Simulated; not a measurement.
# AlCl₃: moving Cl off its site

AlCl₃, C2/m, a = 5.941 Å, b = 10.285 Å, c = 6.193 Å, β = 108.2°. The structure is a COD entry; whether it is the stable form wasn't checked. The program: PBE+D3(BJ), PAW, 420 eV, Γ-centred 6×6×4 mesh on 8 atoms, Gaussian smearing 0.05 eV; no spin polarisation.

```yaml
crystal:
  lattice:
    - [2.97067, -5.14243, 0.00049]
    - [2.97067, 5.14243, 0.00049]
    - [-1.93327, 0.00000, 5.88348]
  atoms:
    - { symbol: Al, position: [0.83343, 0.16657, 0.00000] }
    - { symbol: Al, position: [0.16657, 0.83343, 0.00000] }
    - { symbol: Cl, position: [0.06991, 0.42661, 0.77422] }
    - { symbol: Cl, position: [0.57339, 0.93009, 0.22578] }
    - { symbol: Cl, position: [0.93009, 0.57339, 0.22578] }
    - { symbol: Cl, position: [0.42661, 0.06991, 0.77422] }
    - { symbol: Cl, position: [0.21588, 0.21588, 0.22760] }
    - { symbol: Cl, position: [0.78412, 0.78412, 0.77240] }
```

Atom 7 (Cl) moves by x along the unit vector (0.707, -0.707, 0.000), with its periodic images; all else is held. y is the free energy of the cell over the start, F the force along the path summed over the moved atoms.

| x (Å) | y (meV) | F (eV/Å) |
| --- | --- | --- |
| -0.1000 | ? | ? |
| -0.0667 | 13.29 | 0.41 |
| -0.0333 | 3.23 | 0.20 |
| 0.0000 | 0.00 | 0.00 |
| 0.0167 | 0.81 | -0.10 |
| 0.0333 | 3.16 | -0.19 |
| 0.0500 | 7.03 | -0.28 |
| 0.0667 | 12.37 | -0.36 |
| 0.0833 | 19.09 | -0.45 |
| 0.1000 | 27.24 | -0.53 |

Task: Fit y = c2 x² + c3 x³ + c4 x⁴ to the energies of the other rows, give the force constant, and predict energy and force of the missing row.

Result: Least squares on the rows shown. y = 2887.7 x² − 1545.0 x³ − 950.40 x⁴. The force constant is 2 c2 = 5.78 eV/Å² (for all images moving together, not for a lone atom). The force −dy/dx at the missing row is 0.62 eV/Å (computed 0.63). At x = -0.1000 the fit asked for gives 30.33 meV. The run gave 30.57 meV, so the fit is 0.24 meV too low, a small miss on the scale of the series.

Cost: 10 runs of about 4.4 core-minutes in all, on Arm Neoverse V2 (shared hosts).